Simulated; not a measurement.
NbRu: equation of state with PBE0

NbRu:

```
Ru Nb
1.0
     3.00000    0.00000    0.00000
     0.00000    3.00000    0.00000
     0.00000    0.00000    3.38000
Ru Nb
1 1
Direct
  0.50000 0.50000 0.50000
  0.00000 0.00000 0.00000
```

```yaml
Program: an electronic-structure code
Task: equation of state
Functional: PBE0
Potentials_or_basis: built-in PAW
Cutoff: 420 eV
Density_cutoff: 1680 eV
k_mesh: 4 × 4 × 4
Occupations: fermi-dirac, width 0.05 eV
Spin: no spin polarisation
```

* Equilibrium volume: 15.56 Å³/atom (rough: see the caveat)
* Bulk modulus at fixed shape and positions: 143 GPa (rough)

Energy against volume, from the lowest point:
```
volume (Å³/atom)  energy (meV/atom)
          14.297              86.76
          14.602              46.05
          14.906              18.93
          15.210               3.96
          15.514               0.00
          15.818               5.93
          16.123               6.29
```

All runs of the series together: 6.8 min on 2 threads of Intel(R) Xeon(R) Processor @ 2.50GHz (Skylake/Cascade Lake), with other jobs on the host.

Caveat: the k mesh is coarse (spacing up to 0.52 Å⁻¹), so the values aren't converged, least of all with exact exchange; the fit is doubtful: noisy points or a state that changes with volume; the cell was scaled at fixed shape and fractional positions, which overstates the stiffness of a crystal with free parameters, most of all of layers and chains; the PAW data sets were made with another functional, which shifts forces and pressure a little.
